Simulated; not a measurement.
Crystal: Zr2Ga.

```
Zr Ga
1.0
    -3.35400    3.35400    2.71850
     3.35400   -3.35400    2.71850
     3.35400    3.35400   -2.71850
Zr Ga
4 2
Direct
  0.34570 0.15430 0.50000
  0.84570 0.34570 0.19140
  0.65430 0.84570 0.50000
  0.15430 0.65430 0.80860
  0.25000 0.25000 0.00000
  0.75000 0.75000 0.00000
```

| Quantity | Value |
| --- | --- |
| Program | unnamed code |
| Task | single point |
| Functional | PBE |
| Potentials or basis | built-in PAW |
| Cutoff | 420 eV (not typed: the program's choice for these potentials) |
| k mesh | 6 × 6 × 6 |
| Occupations | fermi-dirac, width 0.05 eV |
| Spin | no spin polarisation |

On this cell: pressure 0.5 GPa; largest force 0.066 eV/Å; band gap on the k mesh none (metal or under the smearing width).

The same run follows on a disturbed copy (atoms moved at random, drawn with an rms of 0.05 Å):

```
CELL_PARAMETERS angstrom
-3.35400 3.35400 2.71850
3.35400 -3.35400 2.71850
3.35400 3.35400 -2.71850
ATOMIC_POSITIONS crystal
Zr 0.35904 0.15965 0.50581
Zr 0.84502 0.34432 0.19580
Zr 0.66110 0.84644 0.51294
Zr 0.14483 0.65693 0.80444
Ga 0.23827 0.23981 0.99398
Ga 0.75459 0.76044 0.00379
```

Question: What does the disturbed cell give?

Answer: The energy (extrapolated to zero smearing) moves by +12.6 meV/atom; pressure 0.7 GPa; largest force 0.770 eV/Å; band gap on the k mesh none (metal or under the smearing width).

Forces on the atoms (eV/Å):
```
Zr   0.068 -0.162 -0.129
Zr   0.143 -0.250  0.107
Zr  -0.408 -0.635 -0.033
Zr  -0.285  0.522 -0.003
Ga   0.381  0.266  0.614
Ga   0.101  0.259 -0.556
```

Stress tensor (GPa, compression positive):
```
 0.97  0.12  0.26
 0.12  0.68 -0.07
 0.26 -0.07  0.53
```

Cost: of two timed runs behind this (PBE single point; inputs of 6 atoms), the shorter took 2.9 s of wall time and the longer 12 s, on 2 threads of Intel Xeon Platinum 8581C (Emerald Rapids). Launch command: `dft run input.yaml --threads 2 --pin off --max-ram 5120MiB --backend cpu --events-out ev --progress --plain --runs-dir out`. The hosts were shared, and the program was a development build.
